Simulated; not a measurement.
## ZnO with Ba replacing Zn: field gradients at two levels of theory

Cell: a supercell of ZnO (wurtzite type, P6_3mc) built from a COD entry, with the ions relaxed around the defect (PBE).

```cif
data_BaZn15O16
_symmetry_space_group_name_H-M 'P3m1'
_symmetry_Int_Tables_number 156
_cell_length_a 6.4986
_cell_length_b 6.4986
_cell_length_c 10.4114
_cell_angle_alpha 90.000
_cell_angle_beta 90.000
_cell_angle_gamma 120.000
loop_
_atom_site_label
_atom_site_type_symbol
_atom_site_symmetry_multiplicity
_atom_site_Wyckoff_symbol
_atom_site_fract_x
_atom_site_fract_y
_atom_site_fract_z
Ba Ba 1 a 0.0000 0.0000 0.2753
Zn2 Zn 1 a 0.0000 0.0000 0.7366
Zn3 Zn 3 d 0.0083 0.5042 0.2414
Zn4 Zn 3 d 0.9882 0.4941 0.7519
Zn9 Zn 3 d 0.1672 0.8328 0.9844
Zn10 Zn 3 d 0.1756 0.8244 0.5149
Zn15 Zn 1 c 0.6667 0.3333 0.0062
Zn16 Zn 1 c 0.6667 0.3333 0.4888
O17 O 3 d 0.1842 0.8158 0.1696
O18 O 3 d 0.1732 0.8268 0.7011
O23 O 1 c 0.6667 0.3333 0.1978
O24 O 1 c 0.6667 0.3333 0.6781
O25 O 1 a 0.0000 0.0000 0.5105
O26 O 1 a 0.0000 0.0000 0.9310
O27 O 3 d 0.0058 0.5029 0.4347
O28 O 3 d 0.9894 0.4947 0.9380
```

One atom of each set is listed.

First run. All values are calculated (DFT, PBE, plane waves and PAW, scalar-relativistic, 420 eV cutoff, Γ-centred 3×3×2 k-points, Fermi–Dirac smearing 0.01 eV), not measured.

```json
{"site": "Ba", "V_zz (10²¹ V/m²)": "-16.01", "η": "0.00"}
{"site": "Zn2", "V_zz (10²¹ V/m²)": "0.64", "η": "0.00"}
{"site": "Zn3", "V_zz (10²¹ V/m²)": "3.70", "η": "0.67"}
{"site": "Zn9", "V_zz (10²¹ V/m²)": "2.37", "η": "0.28"}
{"site": "Zn10", "V_zz (10²¹ V/m²)": "-3.79", "η": "0.29"}
{"site": "Zn15", "V_zz (10²¹ V/m²)": "0.81", "η": "0.00"}
{"site": "O17", "V_zz (10²¹ V/m²)": "-8.26", "η": "0.03"}
{"site": "O18", "V_zz (10²¹ V/m²)": "-2.32", "η": "0.42"}
{"site": "O23", "V_zz (10²¹ V/m²)": "-0.90", "η": "0.00"}
{"site": "O24", "V_zz (10²¹ V/m²)": "0.43", "η": "0.00"}
{"site": "O25", "V_zz (10²¹ V/m²)": "-7.60", "η": "0.00"}
{"site": "O26", "V_zz (10²¹ V/m²)": "-1.10", "η": "0.00"}
{"site": "O27", "V_zz (10²¹ V/m²)": "-1.17", "η": "0.93"}
{"site": "O28", "V_zz (10²¹ V/m²)": "-1.17", "η": "0.60"}
```

Second run. The same atoms and settings, except that the functional is r2SCAN and the cutoff is 500 eV.

Problem. Given the first result, estimate the second.

Solution. 

```csv
site,V_zz,η,change of V_zz
Ba,-16.99,0.00,-0.98
Zn2,0.68,0.00,+0.04
Zn3,3.73,0.68,+0.03
Zn9,2.40,0.28,+0.03
Zn10,-3.87,0.30,-0.08
Zn15,0.85,0.00,+0.04
O17,-8.26,0.03,0.00
O18,-2.41,0.39,-0.09
O23,-0.92,0.00,-0.02
O24,0.38,0.00,-0.05
O25,-7.73,0.00,-0.13
O26,-1.01,0.00,+0.09
O27,-1.19,0.78,-0.02
O28,-1.16,0.63,+0.01
```

The largest change of V_zz is on Ba, from -16.01 to -16.99. In per cent, |V_zz| changes by +6 on Ba, +1 to +6 on Zn, -8 to +4 on O (all sites that start above 0.5). Where |V_zz| stays above 0.1, η moves most on O27, from 0.93 to 0.78. The table leaves out 2 of the 16 sites, with |V_zz| up to 0.67; their tensors move by 0.02 at most along any direction. The statements above cover all sites.

The defect repeats with the cell of 32 atoms, so it feels its images: sites between two images don't show the values beside a lone defect, and zeros or small values of η there can come from the images' arrangement. O and Zn carry a gradient in the pure host already, so the values there aren't the defect's effect alone. The relaxation keeps the site symmetry 3m of the start, so the impurity can move only along its axis; a start off the site could end lower.
For the first run: Without spin–orbit coupling (the program notes it for Ba) the gradients can shift by some per cent, and by up to a factor of two, as the program warns. With a gap of 0.9 eV on this mesh, small gradients can still move by 0.1 × 10²¹ V/m² or more as the k-mesh gets denser. The cell keeps the host's lattice, where the PBE pressure is 11 GPa.
For the second run: Without spin–orbit coupling (the program notes it for Ba) the gradients can shift by some per cent, and by up to a factor of two, as the program warns. With these PAW files V_zz is typically within 2 to 3 % of all-electron values, but misses above 10 % occur on Zn. The cell keeps the host's lattice, where the r2SCAN pressure is 6 GPa.

Of two timed runs behind this (inputs of 32 atoms), the shorter took 2.4 min of wall time and the longer 4.7 min, on one thread of Arm Neoverse V2. Launch command: `dft run input.yaml --threads 1 --pin off --max-ram 3072MiB --backend cpu --events-out ev --progress --plain --runs-dir out`. The machines were shared with other jobs. The program was a development build.
